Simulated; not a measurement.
**Re2C: do energies and stresses tell the same story?**

Theory: DFT PBEsol, scalar-relativistic, plane waves, PAW.

Cutoff 420 eV; k points 12×12×4 on the computed 6-atom cell (Γ-centred); Gaussian smearing, width 0.10 eV; no spin polarisation.

Relaxed cell: P6_3/mmc, a = 2.835 Å, b = 2.835 Å, c = 9.821 Å, α = 90.00°, β = 90.00°, γ = 120.00°, 6 atoms in the primitive cell. Whether it is the stable form of this composition wasn't checked.

Energies at zero smearing and pressures from the stress tensor, at volumes with shape and atoms relaxed:
| V (Å³/atom) | E − E(first) (meV/atom) | P (GPa) |
| --- | --- | --- |
| 10.708 | 0.00 | 30.27 |
| 11.050 | -46.58 | 13.88 |
| 11.392 | -60.94 | -0.02 |
| 11.733 | -47.97 | -11.82 |
| 12.075 | -11.79 | -21.81 |

Q: Check P = −dE/dV between neighbouring volumes, and get the bulk modulus from the pressures alone.

A: With 1 eV/Å³ = 160.2 GPa:
```
middle V (Å³/atom)  −ΔE/ΔV (GPa) mean P (GPa)
            10.879        21.838        22.075
            11.221         6.731         6.933
            11.562        -6.081        -5.917
            11.904       -16.959       -16.812
```

The two differ by 0.24 GPa at most. The mean of two end pressures misses the average over a step by about ΔV² P″/12, up to 0.22 GPa here; with that taken off 0.01 GPa remains. Around V = 11.392 Å³/atom, the two neighbours give B = −V ΔP/ΔV = 11.392 × 25.70 / 0.683 = 428.3 GPa, against B0 = 426.2 GPa from the Birch–Murnaghan fit of the energies.

Spin–orbit coupling is left out, which can shift energies with elements as heavy as these.

Wall time of the runs with 6 atoms in the input, where recorded: PBEsol fixed-volume relaxation (7 runs), 15 to 25 s each; PBEsol cell relaxation, 28 s; PBEsol single point, 47 s. They ran on 2 threads of Arm Neoverse V1 or Arm Neoverse V2. Launch command: `dft run input.yaml --threads 2 --pin off --max-ram 5120MiB --backend cpu --events-out ev --progress --plain --runs-dir out`. The times give a sense of scale, and aren't a controlled comparison. The hosts were shared with other jobs. The program was a development build.
